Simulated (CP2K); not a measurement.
## WC: equation of state with PBEsol

The system is WC.

```
CELL_PARAMETERS angstrom
3.10092 0.00000 0.00000
1.55046 2.68548 0.00000
1.55046 0.89516 2.53189
ATOMIC_POSITIONS crystal
W 0.00000 0.00000 0.00000
C 0.50000 0.50000 0.50000
```

Measurements of this composition are mostly on another form, of space group No. 187.

```json
{
 "Program": "CP2K 2026.2",
 "Task": "equation of state",
 "Functional": "PBEsol",
 "Potentials or basis": "POTENTIAL_UZH W GTH-PBE-q14, C GTH-PBE-q4; TZVP-MOLOPT-PBE-GTH basis",
 "Density cutoff": "6123 eV",
 "k mesh": "10 × 10 × 10",
 "Occupations": "fermi-dirac, width 0.05 eV",
 "Spin": "no spin polarisation",
 "SCF solver": "diagonalisation with k points",
 "Quickstep method": "GPW",
 "EPS_DEFAULT": "1.0E-10",
 "EPS_SCF": "1.0E-6",
 "MAX_SCF": "100",
 "SCF_GUESS": "ATOMIC",
 "k points reduced by the point group": "yes",
 "Mesh centred on Gamma": "yes",
 "CHOLESKY": "OFF",
 "EPS_EIGVAL": "1.0E-7",
 "MIXING METHOD": "BROYDEN_MIXING",
 "MIXING ALPHA": "0.4",
 "NBUFFER": "8",
 "NGRIDS": "5",
 "Basis sets": "W TZVP-MOLOPT-PBE-GTH-q14, C TZVP-MOLOPT-PBE-GTH-q4",
 "Potentials": "W GTH-PBE-q14 of POTENTIAL_UZH, C GTH-PBE-q4 of POTENTIAL_UZH",
 "ADDED_MOS": "[13]",
 "REL_CUTOFF (Ry)": "60 Ry",
 "MIXING BETA (1/bohr)": "1.5 1/bohr",
 "CUTOFF of the grids": "450 Ry"
}
```

The equilibrium volume is 10.21 Å³/atom, the bulk modulus is 389 GPa and the pressure derivative of the bulk modulus is 4.3.

Energy against volume, from the lowest point:
| volume (Å³/atom) | energy (meV/atom) |
| --- | --- |
| 9.910 | 10.32 |
| 10.120 | 0.00 |
| 10.331 | 0.76 |
| 10.542 | 11.46 |
| 10.753 | 31.07 |
| 10.964 | 58.69 |
| 11.175 | 93.43 |

All runs of the series together: 16 min on 1 thread of Arm Neoverse V2, with other jobs on the host.

Caveat: the potentials were made for another functional, which shifts forces and pressure; the basis of atomic orbitals isn't converged, which shifts pressures, moduli and gaps. Spin-orbit coupling is left out, which matters for the levels of W.
